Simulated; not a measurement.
**TlF: energy along a strain**

TlF, P4/nmm, a = 3.783 Å, c = 6.123 Å (as given, not relaxed at this level: -0.8 GPa, forces to 0.06 eV/Å). The structure is a COD entry; whether it is the stable form wasn't checked. The program: r2SCAN, PAW, 500 eV, Γ-centred 6×6×4 mesh on 4 atoms, Gaussian smearing 0.05 eV; no spin polarisation. Cell vectors (Å): 3.783 0.000 0.000; 0.000 3.783 0.000; 0.000 0.000 6.123. The cell is strained by x per cent times the pattern (0 0 0 0 0 1) in the order xx yy zz yz xz xy (engineering shears), with fractional coordinates held. y is the free energy over the start, V0 = 21.905 Å³/atom. Symmetry makes y even in x. Points with a strain past 8.5 % were computed too (4) and aren't used here.

```tsv
x (%)	y (meV/atom)
-7.50	5.57
0.00	0.00
1.87	0.34
3.75	1.36
5.62	?
```

Question: Fit y = c2 x² + c4 x⁴ to the other rows, get the stiffness along the pattern, and predict the missing energy.

Answer: Least squares on the rows shown. y = 0.09604 x² + 5.293×10⁻⁵ x⁴. The clamped-ion stiffness p·C·p = 2 × 0.9604 eV × 160.2 / 21.905 Å³ = 14.0 GPa, which is C66 in these axes (second derivative at the start, which stands under stress). At x = 5.62 the fit asked for gives 3.09 meV/atom. The run gave 3.09 meV/atom, the same to the digits shown.

Spin–orbit coupling is left out, which can shift energies with elements as heavy as these.

Cost: 9 of the runs behind this (r2SCAN single point; inputs of 4 atoms) needed 12 to 13 s of wall time each (median 12 s), on one thread of Arm Neoverse V1. Launch command: `dft run input.yaml --threads 1 --pin off --max-ram 2560MiB --backend cpu --events-out ev --progress --plain --runs-dir out`. The hosts were shared with other jobs. The program was a development build.
